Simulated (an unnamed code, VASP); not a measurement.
## CuO: VASP and the unnamed code over several settings

```
Cu O
1.0
     1.96406   -2.12444    0.00000
     1.96406    2.12444    0.00000
     0.00000    0.00000    5.08624
Cu O
2 2
Direct
  0.50000 0.00000 0.00000
  0.00000 0.50000 0.50000
  0.50000 0.50000 0.25000
  0.50000 0.50000 0.75000
```

Change from the starting cell: volume scaled by 0.96.

Single points on this cell with VASP 6.6.1 and the unnamed code. Each row is one pair of runs. Alike in all rows: spin: off; k mesh: 9 × 9 × 5; smearing: fermi-dirac, width 0.05 eV; VASP's potentials, cutoff: VASP PAW PBE potentials, release 64 (Cu, O), 520 eV.

```csv
level,"unnamed code's potentials, cutoff","gap on the k mesh at the Fermi level (eV), VASP","gap on the k mesh at the Fermi level (eV), the unnamed code","pressure (GPa), VASP","pressure (GPa), the unnamed code","largest component of the traceless stress (GPa), VASP","largest component of the traceless stress (GPa), the unnamed code"
PBE,"unnamed-code PAW, 420 eV",none,none,9.3,8.5,1.87,1.54
PBE,"unnamed-code NC, 1252 eV",none,none,9.3,8.6,1.87,1.60
PBE,"PseudoDojo standard (PBE files), 1252 eV",none,none,9.3,8.3,1.87,1.49
```

Pressure (GPa): the two programs differ by at most 1; largest component of the traceless stress (GPa): the two programs differ by at most 0.376.

A gap of «none» marks a metal or a gap that the smearing closes.

Caveats: the run has no spin polarisation (some rows); semilocal functionals often make such compounds metallic where correlation or magnetic order opens a gap, which also shifts bond lengths (some rows); the pressure holds a Pulay correction of +0.7 GPa for the finite cutoff (unnamed code).

Wall times: PBE single point in the unnamed code (3 runs), 4.8 to 9.5 s each on 2 threads. They ran on various AMD EPYC, Arm Neoverse and Intel Xeon processors. Each time covers all that its run computed. The hosts were shared, and the unnamed code was a development build.
